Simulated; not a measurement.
The system is BAsO4.

```xyz
6
Lattice="-2.2290 2.2290 3.3980 2.2290 -2.2290 3.3980 2.2290 2.2290 -3.3980" Properties=species:S:1:pos:R:3 pbc="T T T"
As    0.0000    0.0000    0.0000
O     3.2989    0.7133   -0.9514
O     1.5157    1.0699    4.3494
O    -1.0699    1.5157    2.4466
O     0.7133    1.1591    0.9514
B     0.0000    2.2290    1.6990
```

Program: an electronic-structure code. Alike in all runs: potentials or basis built-in PAW; cell as given; smearing gaussian 0.05 eV.

Order these runs on this cell by their pressure, lowest first.
A. level PBEsol+D4; spin off; k mesh 8 × 8 × 8; cutoff (eV) 420
B. level LDA; spin off; k mesh 8 × 8 × 8; cutoff (eV) 420
C. level r2SCAN+rVV10; spin SOC, no magnetisation; k mesh 6 × 6 × 6; cutoff (eV) 500; points for each segment of the path 14

B (0.6 GPa), C (2.4 GPa), A (4.6 GPa).

Caveats: the PAW data sets come from PBE, with cores solved anew for the run's functional, which leaves a small shift of forces and pressure.

Not every run made on this cell is shown here.

Run times: 3 timed runs behind this (inputs of 6 atoms) took 10 s to 2.8 min of wall time each, on 2 threads of Intel Xeon Platinum 8175M (Skylake/Cascade Lake). Among them: PBEsol+D4 single point, 10 s; LDA single point, 10 s. This isn't a like-for-like benchmark. The hosts were shared, and the program was a development build.
